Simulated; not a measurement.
**Defect calculation, host KNbO3**

These are results of an electronic-structure code, DFT PBE, scalar-relativistic, plane waves, PAW, not measurements. (420 eV cutoff, 2×2×2 k-mesh, Gaussian smearing of 0.01 eV, no spin polarisation)

Host crystal, relaxed:

```
K Nb O
1.0
     3.99308    0.00000    0.00000
     0.00000    3.99308    0.00000
     0.00000    0.00000    4.22059
K Nb O
1 1 3
Cartesian
  1.9965 1.9965 2.1377
  0.0000 0.0000 0.1025
  1.9965 0.0000 4.1049
  0.0000 1.9965 4.1049
  0.0000 0.0000 1.9364
```

Supercell of 40 atoms, rows in host cell vectors: 0 0 -2; 2 0 -1; 0 -2 -1. Atoms relax at the host's cell, keeping the symmetry that the supercell leaves at the site. The cell is small, so energies carry finite-size errors of tenths of an eV. The host's Kohn–Sham gap is 1.59 eV. Atoms are taken from and returned to the elements' standard states.

Spin-orbit coupling is left out, which matters for the bands and energies of heavy elements.

The defect is a foreign atom on a Nb site at (0.000, 0.000, 0.024) of the host cell.

```tsv
charge	E_f at the valence band top (eV)	moment (μB)	largest move (Å)	atoms near the site
0	5.30	0.00	0.08	1 O at 1.98 Å, 4 O at 2.00 Å, 1 O at 2.30 Å
```

**Question.** Which element is it? Judge by the nearest distance in charge 0 and covalent radii.
A. Sb
B. Zr
C. B
D. Mo
E. Sr

**Answer.** A. The nearest neighbour is O at 1.98 Å, and the summed covalent radii with O are 1.50 Å for B, 2.20 Å for Mo, 2.05 Å for Sb, 2.61 Å for Sr, 2.41 Å for Zr, so Sb fits best. Bonds can miss such sums by a tenth of an ångström or more.

Run times: 6 of the runs behind this took 4.4 to 48 s of wall time each (median 12 s), on 1 to 4 threads of Intel Xeon 6975P-C (Granite Rapids) or Intel Xeon Platinum 8488C (Sapphire Rapids), where recorded. Of these: PBE single point, 4.4 s on 4 threads; PBE relaxation, 48 s on 4 threads. This isn't a like-for-like benchmark. Some machines were shared, and the program was a development build.
